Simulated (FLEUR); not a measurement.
# AgBr (Fm-3m) in FLEUR: settings compared

One crystal, AgBr, is run at these levels: LDA (Wigner correlation)+U, PBE+D3+U, PBE; tasks: band structure, single point, equation of state.

Everything below comes from runs of FLEUR, more than one build. Logs are shortened: lines on timing, memory, paths and dates and some standing lists are left out, and cuts for length are marked.

### 1 The crystal as given

Symmetry: Fm-3m, No. 225, cubic system. The conventional cell has a = 5.740 Å, b = 5.740 Å, c = 5.740 Å, α = 90.00°, β = 90.00°, γ = 90.00°. Around Ag (site symmetry m-3m) lie 6 Br at 2.87 Å. Br (site symmetry m-3m) is surrounded by 6 Ag at 2.87 Å.

### 2 Band structure, LDA (Wigner correlation)+U

File inp.xml:

```xml
<?xml version="1.0" encoding="UTF-8" standalone="no"?>
<fleurInput fleurInputVersion="0.39">
   <comment>
      AgBr                                                                                                
   </comment>
   <calculationSetup>
      <cutoffs Kmax="3.8" Gmax="11.8" GmaxXC="11.8" numbands="0"/>
      <scfLoop itmax="100" minDistance="0.0002" maxIterBroyd="50" imix="Anderson" alpha="0.05" precondParam="0.0" spinf="2.0"/>
      <coreElectrons ctail="T" frcor="F" kcrel="0" coretail_lmax="0"/>
      <xcFunctional name="wign" relativisticCorrections="F"/>
      <magnetism jspins="1"/>
      <soc l_soc="F" theta="0.0" phi="0.0" spav="F"/>
      <expertModes spex="0" secvar="F"/>
      <geometryOptimization l_f="F" forcealpha="1.0" forcemix="BFGS" epsdisp="0.00001" epsforce="0.00001"/>
      <ldaU l_linMix="F" mixParam="0.05" spinf="1.0"/>
   </calculationSetup>
   <cell>
      <bzIntegration valenceElectrons="36.0" mode="gauss" fermiSmearingEnergy="0.00183747">
         <kPointListSelection listName="default-1"/>
         <!-- k-points included here -->
         <xi:include xmlns:xi="http://www.w3.org/2001/XInclude" href="kpts.xml"> </xi:include>
      </bzIntegration>
[... 31 lines left out ...]
            <valenceConfig>(3d3/2) (3d5/2) (4s1/2) (4p1/2) (4p3/2)</valenceConfig>
            <stateOccupation state="(4p1/2)" spinUp="0.833333" spinDown="0.833333"/>
            <stateOccupation state="(4p3/2)" spinUp="1.666667" spinDown="1.666667"/>
         </electronConfig>
         <energyParameters s="4" p="4" d="4" f="4"/>
         <lo type="SCLO" l="2" n="3" eDeriv="0"/>
         <lo type="SCLO" l="2" n="3" eDeriv="1"/>
         <lo type="SCLO" l="0" n="4" eDeriv="2"/>
         <lo type="SCLO" l="1" n="4" eDeriv="2"/>
         <lo type="SCLO" l="3" n="4" eDeriv="2"/>
      </species>
   </atomSpecies>
   <atomGroups>
      <atomGroup species="Silver (Ag)">
         <relPos label="                   1">.0000000000 .0000000000 .0000000000</relPos>
         <force calculate="T" relaxXYZ="TTT"/>
      </atomGroup>
      <atomGroup species="Bromine (Br)">
         <relPos label="                   2">1.000/2.000 1.000/2.000 1.000/2.000</relPos>
         <force calculate="T" relaxXYZ="TTT"/>
      </atomGroup>
   </atomGroups>
   <output dos="F" band="F" slice="F">
      <checks vchk="F" cdinf="F"/>
      <bandDOS minEnergy="-.5*Htr" maxEnergy="0.5*Htr" sigma="0.015" storeEVData="T"/>
      <vacuumDOS vacdos="F" integ="F" star="F" nstars="0" locx1="0.0" locy1="0.0" locx2="0.0" locy2="0.0" nstm="0" tworkf="0.0"/>
      <unfoldingBand unfoldBand="F" supercellX="1" supercellY="1" supercellZ="1"/>
      <plotting iplot="0" polar="F">
         <plot TwoD="T" vec1="  1.0  0.0  0.0" vec2="  0.0  1.0  0.0" vec3="  0.0  0.0  1.0" zero="  0.0  0.0  0.0" file="plot"/>
      </plotting>
      <chargeDensitySlicing numkpt="0" minEigenval="0.0" maxEigenval="0.0" nnne="0" pallst="F"/>
      <specialOutput eonly="F"/>
      <magneticCircularDichroism mcd="F" energyLo="-10.0" energyUp="0.0"/>
   </output>
  <!-- We include the file relax.xml here to enable relaxations (see documentation) -->
  <xi:include xmlns:xi="http://www.w3.org/2001/XInclude" href="relax.xml"> <xi:fallback/> </xi:include>
</fleurInput>
```

File crystal.txt:

```
AgBr
&input cartesian=F /
0.0000000000  2.8701500000  2.8701500000
2.8701500000  0.0000000000  2.8701500000
2.8701500000  2.8701500000  0.0000000000
1.8897261246
1.0 1.0 1.0

2
47 0.0000000000  0.0000000000  0.0000000000
35 0.5000000000  0.5000000000  0.5000000000

&kpt div1=8 div2=8 div3=8 gamma=T /
```

File inp.xml (bands):

```
<?xml version="1.0" encoding="UTF-8" standalone="no"?>
<fleurInput fleurInputVersion="0.39">
   <comment>
      AgBr                                                                                                
   </comment>
   <calculationSetup>
      <cutoffs Kmax="3.8" Gmax="11.8" GmaxXC="11.8" numbands="0"/>
      <scfLoop itmax="100" minDistance="0.0002" maxIterBroyd="50" imix="Anderson" alpha="0.05" precondParam="0.0" spinf="2.0"/>
      <coreElectrons ctail="T" frcor="F" kcrel="0" coretail_lmax="0"/>
      <xcFunctional name="wign" relativisticCorrections="F"/>
      <magnetism jspins="1"/>
      <soc l_soc="F" theta="0.0" phi="0.0" spav="F"/>
      <expertModes spex="0" secvar="F"/>
      <geometryOptimization l_f="F" forcealpha="1.0" forcemix="BFGS" epsdisp="0.00001" epsforce="0.00001"/>
      <ldaU l_linMix="F" mixParam="0.05" spinf="1.0"/>
   </calculationSetup>
   <cell>
      <bzIntegration valenceElectrons="36.0" mode="gauss" fermiSmearingEnergy="0.00183747">
         <kPointListSelection listName="path-1"/>
         <!-- k-points included here -->
         <xi:include xmlns:xi="http://www.w3.org/2001/XInclude" href="kpts.xml"> </xi:include>
      </bzIntegration>
      <!-- symmetry operations included here -->
      <xi:include xmlns:xi="http://www.w3.org/2001/XInclude" href="sym.xml"> </xi:include>
[... 30 lines left out ...]
            <stateOccupation state="(4p1/2)" spinUp="0.833333" spinDown="0.833333"/>
            <stateOccupation state="(4p3/2)" spinUp="1.666667" spinDown="1.666667"/>
         </electronConfig>
         <energyParameters s="4" p="4" d="4" f="4"/>
         <lo type="SCLO" l="2" n="3" eDeriv="0"/>
         <lo type="SCLO" l="2" n="3" eDeriv="1"/>
         <lo type="SCLO" l="0" n="4" eDeriv="2"/>
         <lo type="SCLO" l="1" n="4" eDeriv="2"/>
         <lo type="SCLO" l="3" n="4" eDeriv="2"/>
      </species>
   </atomSpecies>
   <atomGroups>
      <atomGroup species="Silver (Ag)">
         <relPos label="                   1">.0000000000 .0000000000 .0000000000</relPos>
         <force calculate="T" relaxXYZ="TTT"/>
      </atomGroup>
      <atomGroup species="Bromine (Br)">
         <relPos label="                   2">1.000/2.000 1.000/2.000 1.000/2.000</relPos>
         <force calculate="T" relaxXYZ="TTT"/>
      </atomGroup>
   </atomGroups>
   <output dos="F" band="T" slice="F">
      <checks vchk="F" cdinf="F"/>
      <bandDOS minEnergy="-.5*Htr" maxEnergy="0.5*Htr" sigma="0.015" storeEVData="T"/>
      <vacuumDOS vacdos="F" integ="F" star="F" nstars="0" locx1="0.0" locy1="0.0" locx2="0.0" locy2="0.0" nstm="0" tworkf="0.0"/>
      <unfoldingBand unfoldBand="F" supercellX="1" supercellY="1" supercellZ="1"/>
      <plotting iplot="0" polar="F">
         <plot TwoD="T" vec1="  1.0  0.0  0.0" vec2="  0.0  1.0  0.0" vec3="  0.0  0.0  1.0" zero="  0.0  0.0  0.0" file="plot"/>
      </plotting>
      <chargeDensitySlicing numkpt="0" minEigenval="0.0" maxEigenval="0.0" nnne="0" pallst="F"/>
      <specialOutput eonly="F"/>
      <magneticCircularDichroism mcd="F" energyLo="-10.0" energyUp="0.0"/>
   </output>
  <!-- We include the file relax.xml here to enable relaxations (see documentation) -->
  <xi:include xmlns:xi="http://www.w3.org/2001/XInclude" href="relax.xml"> <xi:fallback/> </xi:include>
</fleurInput>
```

Potentials or basis: all-electron, FLAPW.

Command:

```bash
> inpgen -f crystal.txt -profile fastHighL
> # inp.xml edited to the form shown
> fleur
> fleur   # second run, on inp.xml (bands)
```

Standard output:

```text
Welcome to FLEUR        (www.flapw.de)
      MaX-Release 8.1          (www.max-centre.eu)

 ========== k-point set info ==========
 Selected k-point list: default-1
 k-point list type: mesh
 8 x 8 x 8
 Number of k points: 29

 ------------Calculation Setup---------------------------
 Number of OMP-threads    :            1
 Number of basis functions:          377
 Approximate size of matrices (H+S) per k-point:         0.002 GB
 --------------------------------------------------------
 no density matrix found ... skipping LDA+U
 Reset of history
 Iteration:     1   Distance:       4.23992060 me/bohr^3
 Iteration:     2   Distance:       3.26414096 me/bohr^3
 Iteration:     3   Distance:       3.05457091 me/bohr^3
 Iteration:     4   Distance:       1.37333137 me/bohr^3
 Iteration:     5   Distance:       0.43500420 me/bohr^3
 Iteration:     6   Distance:       0.34422848 me/bohr^3
 Iteration:     7   Distance:       0.06429333 me/bohr^3
 Iteration:     8   Distance:       0.03398799 me/bohr^3
 Iteration:     9   Distance:       0.02929467 me/bohr^3
 Iteration:    10   Distance:       0.00580274 me/bohr^3
 Iteration:    11   Distance:       0.00105157 me/bohr^3
 Iteration:    12   Distance:       0.00066488 me/bohr^3
 Iteration:    13   Distance:       0.00008176 me/bohr^3

 ********************************************************************
 Run finished successfully
 Stop message:
   all done
 ********************************************************************
```

output (bands):

```text
Welcome to FLEUR        (www.flapw.de)
      MaX-Release 8.1          (www.max-centre.eu)

 ========== k-point set info ==========
 Selected k-point list: path-1
 k-point list type: path
 Number of k points: 60

 ------------Calculation Setup---------------------------
 Number of OMP-threads    :            1
 Number of basis functions:          377
 Approximate size of matrices (H+S) per k-point:         0.002 GB
 --------------------------------------------------------
 Fermi energy correction for metals:
 Fermi energy in bands.* files may not be consistent with last density.
 Please correct it manually (e.g. in band.gnu file).

 Note: Band structure data (together with different weights) is also stored in the banddos.hdf file.
       A convenient way of extracting and plotting the data from that file is by making use of the

 ********************************************************************
 Run finished successfully
 Stop message:
   Charge density postprocessing done.
 ********************************************************************
```

out.xml (last iteration):

```text
<iteration numberForCurrentRun="   13" overallNumber="   13">
         <energyParameters units="Htr">
            <atomicEP atomType="1" spin="1" branch="5s" branchLowest="-3.11" branchHighest="1.16" value="0.1362645264"/>
            <atomicEP atomType="1" spin="1" branch="5p" branchLowest="-1.76" branchHighest="1.75" value="0.2898078618"/>
            <atomicEP atomType="1" spin="1" branch="4d" branchLowest="-12.78" branchHighest="0.20" value="0.0940498740"/>
            <atomicEP atomType="1" spin="1" branch="4f" branchLowest="-9.99" branchHighest="2.08" value="0.6001227741"/>
            <loAtomicEP atomType="1" spin="1" branch="4s" branchLowest="-24.67" branchHighest="-3.11" value="-3.1078006463"/>
            <loAtomicEP atomType="1" spin="1" branch="4p" branchLowest="-20.06" branchHighest="-1.76" value="-1.7743628844"/>
            <loAtomicEP atomType="1" spin="1" branch="4p" branchLowest="-20.06" branchHighest="-1.76" value="-1.7743628844"/>
            <loAtomicEP atomType="1" spin="1" branch="4f" branchLowest="-9.99" branchHighest="2.08" value="0.6001207787"/>
            <atomicEP atomType="2" spin="1" branch="4s" branchLowest="-8.31" branchHighest="0.06" value="-0.3920062147"/>
            <atomicEP atomType="2" spin="1" branch="4p" branchLowest="-5.96" branchHighest="0.77" value="0.0167792750"/>
            <atomicEP atomType="2" spin="1" branch="4d" branchLowest="-2.06" branchHighest="1.98" value="0.3273689289"/>
            <atomicEP atomType="2" spin="1" branch="4f" branchLowest="-9.99" branchHighest="3.00" value="0.4975562082"/>
            <loAtomicEP atomType="2" spin="1" branch="3d" branchLowest="-9.99" branchHighest="-2.06" value="-2.0626424227"/>
            <loAtomicEP atomType="2" spin="1" branch="3d" branchLowest="-9.99" branchHighest="-2.06" value="-2.0626424227"/>
            <loAtomicEP atomType="2" spin="1" branch="4s" branchLowest="-8.31" branchHighest="0.06" value="-0.3920062147"/>
            <loAtomicEP atomType="2" spin="1" branch="4p" branchLowest="-5.96" branchHighest="0.77" value="0.0122215725"/>
            <loAtomicEP atomType="2" spin="1" branch="4f" branchLowest="-9.99" branchHighest="3.00" value="0.4975548299"/>
         </energyParameters>
         <eigenvalues>
            <eigenvaluesAt spin="1" ikpt="1" k_x="0.00000000" k_y="0.00000000" k_z="0.00000000">
                      -3.1078017107       -2.0624888119       -2.0624888119       -2.0624618796       -2.0624618796
                      -2.0624618796       -1.7716746291       -1.7716746291       -1.7716746291       -0.3961539507
                      -0.0144421064       -0.0144421064       -0.0105381412       -0.0105381412       -0.0105381412
                       0.0885172238        0.0885172238        0.0885172238        0.1758457122        0.5138212686
                       0.5138212686        0.5138212686        0.5536050321        0.5871051033        0.5871051033
                       0.5871051033        0.6345544748        0.6345544748
            </eigenvaluesAt>
            <eigenvaluesAt spin="1" ikpt="2" k_x="0.00000000" k_y="0.00000000" k_z="0.12500000">
                      -3.1078014249       -2.0624911179       -2.0624911179       -2.0624561424       -2.0624558321
                      -2.0624558321       -1.7716851285       -1.7716758150       -1.7716758150       -0.3938738435
                      -0.0197774609       -0.0197774609       -0.0131609808       -0.0094437241       -0.0094437241
                       0.0637217389        0.0962504542        0.0962504542        0.2083146764        0.4635886375
                       0.5017120575        0.5017120575        0.5548287229        0.5548287229        0.5657297458
[... 44 lines left out ...]
            <state n="3" l="0" j="0.5" energy="-8.3129919201" weight="1.0000000000"/>
            <state n="3" l="1" j="0.5" energy="-6.1330733272" weight="1.0000000000"/>
            <state n="3" l="1" j="1.5" energy="-5.8817296069" weight="2.0000000000"/>
         </coreStates>
         <allElectronCharges>
            <spinDependentCharge spin="1" total="82.0000000" interstitial="2.8478400" mtSpheres="79.1521600"/>
            <totalCharge value="81.9999999966"/>
         </allElectronCharges>
         <totalEnergy                                    value="    -7912.4976325256" units="Htr">
            <sumOfEigenvalues                            value="    -4690.1873569338">
               <coreElectrons value="-4652.1917563739"/>
               <valenceElectrons value="-37.9956005599"/>
            </sumOfEigenvalues>
            <densityCoulombPotentialIntegral value="-12607.7146944430"/>
            <densityEffectivePotentialIntegral value="-12913.2708811785"/>
            <chargeDenXCDenIntegral value="-230.2060404095"/>
            <FockExchangeEnergyValence value="0.0000000000"/>
            <FockExchangeEnergyCore value="0.0000000000"/>
            <atomTypeDependentContributions atomType="1">
               <electronNucleiInteractionDifferentMTs value="6436.3769817413"/>
               <MadelungTerm value="-14.8531614296"/>
            </atomTypeDependentContributions>
            <atomTypeDependentContributions atomType="2">
               <electronNucleiInteractionDifferentMTs value="3134.2923953049"/>
               <MadelungTerm value="-17.0092950230"/>
            </atomTypeDependentContributions>
            <dftUCorrection value="-1.0140643596"/>
            <tkbTimesEntropy value="0.0000000000"/>
            <freeEnergy value="-7912.4976325256"/>
            <extrapolationTo0K value="-7912.4976325256"/>
         </totalEnergy>
         <ldaUDensityMatrix>
            <densityMatrixFor spin="1" atomType="1" uIndex="1" l="2" U="7.00000000" J="0.90000000">
               (+1.90545,+0.00000) (+0.00000,+0.00000) (+0.00000,+0.00000) (+0.00000,+0.00000) (+0.01587,+0.00000)
               (+0.00000,+0.00000) (+1.88958,+0.00000) (+0.00000,+0.00000) (+0.00000,+0.00000) (+0.00000,+0.00000)
               (+0.00000,+0.00000) (+0.00000,+0.00000) (+1.92132,+0.00000) (+0.00000,+0.00000) (+0.00000,+0.00000)
               (+0.00000,+0.00000) (+0.00000,+0.00000) (+0.00000,+0.00000) (+1.88958,+0.00000) (+0.00000,+0.00000)
               (+0.01587,+0.00000) (+0.00000,+0.00000) (+0.00000,+0.00000) (+0.00000,+0.00000) (+1.90545,+0.00000)
            </densityMatrixFor>
         </ldaUDensityMatrix>
         <ldaUDensityMatrixConvergence>
            <distance spin="1" distance="0.000003"/>
         </ldaUDensityMatrixConvergence>
         <densityConvergence units="me/bohr^3">
            <chargeDensity spin="1" distance="0.0000817614"/>
         </densityConvergence>
      </iteration>
```

Run time: 17 s. Hardware: 1 thread of Intel Xeon 6975P-C (Granite Rapids), shared host; peak memory 0.09 GiB.

Results:

| Quantity | Value |
| --- | --- |
| Free energy | -215310.0292 eV |
| Band gap on the k mesh | 1.12 eV, indirect (least direct gap 2.38 eV) |
| Band gap along the path | 1.12 eV, indirect (least direct gap 2.38 eV) |
| Valence electrons inside the program's atomic spheres | Ag 17.98; Br 15.17 (radii Ag 2.66, Br 2.31 bohr) |

Levels at the corners of the path, in eV from the valence-band top:
```csv
point,band 16,band 17,band 18,band 19,band 20,band 21
Γ,-1.26,-1.26,-1.26,1.12,10.31,10.31
X,-3.55,-2.19,-2.19,2.15,7.24,9.50
W,-2.61,-2.61,-1.72,4.33,7.63,8.06
K,-2.84,-2.46,-1.20,3.51,7.19,8.67
Γ,-1.26,-1.26,-1.26,1.12,10.31,10.31
L,-2.91,0.00,0.00,4.12,7.21,7.29
U,-2.84,-2.46,-1.20,3.51,7.19,8.67
W,-2.61,-2.61,-1.72,4.33,7.63,8.06
L,-2.91,0.00,0.00,4.12,7.21,7.29
K,-2.84,-2.46,-1.20,3.51,7.19,8.67
U,-2.84,-2.46,-1.20,3.51,7.19,8.67
X,-3.55,-2.19,-2.19,2.15,7.24,9.50
```

Eigenvalues of the final occupation matrices:
```
       site  spin  trace               eigenvalues
atom type 1     1   9.51  1.89 1.89 1.89 1.92 1.92
```

Core levels (eV from the Fermi level):
```csv
atom,levels
1 Ag,"1s1/2 -25276.6, 2s1/2 -3715.5, 2p1/2 -3454.4, 2p3/2 -3279.3, 3s1/2 -675.1, 3p1/2 -571.1, 3p3/2 -540.2, 3d3/2 -355.4, 3d5/2 -349.1"
2 Br,"1s1/2 -13283.5, 2s1/2 -1722.5, 2p1/2 -1551.9, 2p3/2 -1504.5, 3s1/2 -230.1, 3p1/2 -170.8, 3p3/2 -163.9"
```

(Part 1 of 2 ends here.)
